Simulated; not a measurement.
# Y on a Cd site in CdTe

Level of theory: PBE, collinear spin where a state has unpaired electrons to hold, scalar-relativistic; plane waves to 420 eV (PAW set soft_2), k-mesh 2×2×2 shifted by half a step.

The relaxed host crystal (Kohn–Sham gap 0.58 eV over the whole zone):

```
Cd Te
1.0
     0.00000    3.31002    3.31002
     3.31002    0.00000    3.31002
     3.31002    3.31002    0.00000
Cd Te
1 1
Direct
  0.00000 0.00000 0.00000
  0.25000 0.25000 0.25000
```

Supercell of 32 atoms, rows of the matrix [[-1,-1,3],[-1,-1,-1],[3,-1,-1]] times the cell vectors; Y on a Cd site at (0.000, 0.000, 0.000) in fractions of the cell above. Atoms are relaxed at the host's cell; charged cells sit in a uniform background.

The defect was relaxed in the charges +1, 0. Distances from the Y atom (Å), by shell of the perfect crystal:

| shell | perfect crystal | state A | state B |
| --- | --- | --- | --- |
| 4 Te | 2.87 | 2.95 | 2.97 |

| state | moment of the cell (μB) | moment on Y (μB) | gap of the cell on the mesh (eV) | carriers |
| --- | --- | --- | --- | --- |
| A | 0.00 | 0.00 | 0.00 | in a band of the host or near its edge |
| B | 0.00 | 0.00 | 2.13 | none in the bands |

On this mesh the host's own supercell has a gap of 2.17 eV.

**Question.** Which state has which charge?

**Answer.** A has charge 0; B has charge +1.

At charge 0 a carrier lies in a band of the host or at its edge (levels aligned by the semicore states), so it isn't shown to be bound to the defect (semilocal functionals spread carriers too far and can miss a bound one), and no level is taken from that state.

**Question.** Where are the charge-transition levels, and which charge is stable?

**Answer.** No transition between neighbouring charges can be given. At the conduction band bottom the charges +1 and 0 tie once band filling is counted. Lowest charge for a Fermi level at the valence band top: +1, at mid gap: +1 (among the charges +1, 0). With the Fermi level at the valence band top the state +1 costs -2.06 eV, and -1.77 eV with the Fermi level at mid gap, which lies 0.29 eV above the valence band top; atoms are taken from and to the elements' standard states, where compounds of them would form first, so a negative cost isn't reached.

No formation energy is given for the neutral state, since the neutral cell holds a carrier in a band.

Relaxed cell at charge +1:

```
CdTe Y_Cd charge 1
1.0
     6.6200    6.6200   -6.6200
    -6.6200   -6.6200   -6.6200
    -6.6200    6.6200    6.6200
Y Cd Te
1 15 16
Direct
  0.2500 0.7500 0.0000
  0.5054 0.4989 0.0000
  0.7500 0.2500 0.0000
  0.7500 0.7500 0.5000
  0.9989 0.7500 0.2554
  0.2500 0.4989 0.2554
  0.5011 0.2564 0.2511
  0.7564 0.0011 0.2511
  0.9989 0.0054 0.0000
  0.5054 0.7500 0.7489
  0.7436 0.4946 0.7446
  0.9946 0.4946 0.4936
  0.2500 0.2500 0.5000
  0.5011 0.0011 0.5064
  0.9946 0.2436 0.7446
  0.2500 0.0054 0.7489
  0.2500 0.4913 0.0000
  0.5007 0.2492 0.0000
  0.7492 0.0007 0.0000
  0.7508 0.5015 0.5008
  0.9993 0.4993 0.2485
  0.2500 0.2492 0.2507
  0.5087 0.0087 0.2587
  0.7492 0.7500 0.2507
  0.9913 0.7500 0.0000
  0.4985 0.4993 0.7493
  0.7508 0.2508 0.7515
  0.0015 0.2508 0.5008
  0.2500 0.0007 0.4992
  0.5007 0.7500 0.4992
  0.9993 0.9985 0.7493
  0.2500 0.7500 0.7413
```

Caveats: at charge 0: net starting moment lost, the odd electron ends without a moment, so a state with one unpaired electron may lie lower; semilocal functionals make gaps too small, which shifts levels too; small supercell, so energies and levels can be off by tenths of an eV; the atoms kept the symmetry of the start, so a distorted state could lie lower; the program doubts the potential alignment, as is usual in cells this small.

Timing: 6 of the runs behind this took 1.9 s to 5.4 min of wall time each (median 21 s), on 8 threads of Arm Neoverse V1. Of these: PBE cell relaxation (2 atoms), 2.3 s; PBE phonon run, 13 s; PBE single point (32 atoms), 29 s; PBE relaxation (2 runs, 32 atoms), 80 s to 5.4 min each. Launch command: `dft run input.yaml --threads 8 --pin off --max-ram 16384MiB --backend cpu --events-out ev --progress --plain --runs-dir out`. Each time covers all that its run computed. The machines were shared, so the times are rough. The program was a development build.
